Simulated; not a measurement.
Space group R-3m:H (No. 166). a = 3.133 Å, b = 3.133 Å, c = 17.877 Å, α = 90.00°, β = 90.00°, γ = 120.00°
```json
{"atom": "Mo", "site": "3a", "symmetry": "-3m", "x": "0.0000", "y": "0.0000", "z": "0.0000"}
{"atom": "S", "site": "6c", "symmetry": "3m", "x": "0.0000", "y": "0.0000", "z": "0.7563"}
```

Equation of state of this MoS$_{2}$ structure (not necessarily the ground state), with shape and atoms relaxed at each volume where symmetry leaves them free. It has no gap at any of these volumes. Method: DFT PBE+D3(BJ), scalar-relativistic, plane waves, PAW.

Plane waves to 420 eV, a k mesh through Γ of 18×18×18 on the computed 3-atom cell and Gaussian smearing (0.10 eV); no spin polarisation.

| V (Å³/atom) | E − E(largest V) (meV/atom) | P (GPa) |
| --- | --- | --- |
| 14.863 | 41.47 | 11.40 |
| 15.370 | 11.96 | 7.47 |
| 15.876 | -6.45 | 4.32 |
| 16.383 | -16.02 | 1.82 |
| 16.890 | -18.71 | 0.01 |
| 17.396 | -16.38 | -1.36 |
| 17.903 | -10.66 | -2.23 |
| 18.579 | 0.00 | -2.77 |

Fit a third-order Birch–Murnaghan equation to E(V).

V0 = 16.89 Å³/atom, B0 = 51 GPa, B0' = 9.7. B0' is unusual or poorly fixed by this range.

This form isn't the usual stable structure of the compound.

Wall-clock times with 3 atoms in the input, where recorded: PBE+D3(BJ) fixed-volume relaxation (7 runs), 81 s to 1.9 min each; PBE+D3(BJ) cell relaxation, 1.7 min. They ran on one thread of Intel Xeon Platinum 8259CL (Skylake/Cascade Lake). The times give a sense of scale, and aren't a controlled comparison. The hosts were shared, and the program was a development build.
